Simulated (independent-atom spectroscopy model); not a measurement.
SnIr: ion backscattering

Material: SnIr, density 13.368 g/cm³ (from a cell in the Crystallography Open Database). Calculated for a thin film: kinematic factor at the mean atomic weight, Rutherford cross section in the laboratory frame with L'Ecuyer screening, area = atoms × cross section. Energy loss, isotope splitting and nuclear resonances are left out, resolution is ideal, and atoms about as light as the ion give no peak.

Conditions: 3 MeV ⁷Li ions, scattering angle 120°.

| energy (keV) | assignment | relative intensity | kinematic factor | cross section (b/sr) |
| --- | --- | --- | --- | --- |
| 2512 | Sn | 42.4 | 0.8373 | 5.68 |
| 2689 | Ir | 100.0 | 0.8962 | 13.4 |

Question: How do the shares of the listed intensity compare with the atomic fractions?

Answer: Ir: 70.2 % of the intensity, 50.0 % of the atoms; Sn: 29.8 % of the intensity, 50.0 % of the atoms. The Rutherford cross section grows roughly as Z².
